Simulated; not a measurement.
# TiRh: a tetragonal deformation path

The task here is to estimate one member of a computed series from the others.

Program: an electronic-structure code. Level of theory: DFT PBE, scalar-relativistic, plane waves, PAW. These are calculated values, not measurements.

## The structure to begin with

Symmetry: Pm-3m, No. 221, cubic system. The conventional cell has a = 3.115 Å, b = 3.115 Å, c = 3.115 Å, α = 90.00°, β = 90.00°, γ = 90.00°. Ti (site symmetry m-3m) has 8 Rh at 2.70 Å as nearest neighbours. Around Rh (site symmetry m-3m) lie 8 Ti at 2.70 Å.

As a file:

```
Ti Rh
1.0
     3.11520    0.00000    0.00000
     0.00000    3.11520    0.00000
     0.00000    0.00000    3.11520
Ti Rh
1 1
Direct
  0.50000 0.50000 0.50000
  0.00000 0.00000 0.00000
```

Source of the structure: the Materials Project (structure only).

The first run:

input.yaml

```yaml
crystal:
  lattice:
    - [3.115202, 0.0, 0.0]
    - [0.0, 3.115202, 0.0]
    - [0.0, 0.0, 3.115202]
  atoms:
    - { symbol: Ti, position: [0.5, 0.5, 0.5] }
    - { symbol: Rh, position: [0.0, 0.0, 0.0] }
basis:
  ecutwfc: 420
kpoints:
  mp_grid: { grid: [6, 6, 6] }
hamiltonian:
  xc: pbe
scf:
  occupations: { method: gaussian, width: 0.1 }
output:
  forces: true
  stress: true
  eigenvalues: true
```

Among the steps run: Quick check of gap, pressure and forces; The reference: the undisturbed cell on the scan's mesh; Point ρ = 0.707; At ρ = 1.414; Point ρ = 0.850; At ρ = 1.200; ρ = 0.780; Point ρ = 1.300.

One of the session's tables, all rows but one given; the rest of the session is left out.

It belongs to the step «The scan collected». 

| ρ | ΔE (meV/atom) | pressure (GPa) |
| --- | --- | --- |
| 0.707 | 430.7 | 7.8 |
| 0.780 | ? | ? |
| 0.850 | 35.9 | -0.1 |
| 1.000 | 0.0 | -0.9 |
| 1.200 | -12.1 | -1.7 |
| 1.300 | 33.8 | -1.6 |
| 1.414 | 127.8 | -1.4 |

Q: Estimate the row for ρ = 0.780 from the others.

Worked estimate for «ΔE (meV/atom)». A straight line through the neighbours (0.707, 430.7) and (0.850, 35.9) gives 430.7 + (35.9 − 430.7) × (0.780 − 0.707) / (0.850 − 0.707) = 229.2; a parabola fitted to 3 rows on both sides gives 185.2.

As computed: ΔE (meV/atom): 166.4; pressure (GPa): 2.3. In «ΔE (meV/atom)» the line misses by +62.8 and the parabola by +18.8.

Time and hardware: 8 of the runs behind this (PBE single point; inputs of 2 atoms) took 0.57 to 20 s of wall time each (median 16 s), on 1 to 2 threads of Arm Neoverse V1 (where recorded). Some hosts were shared, and the program was a development build.
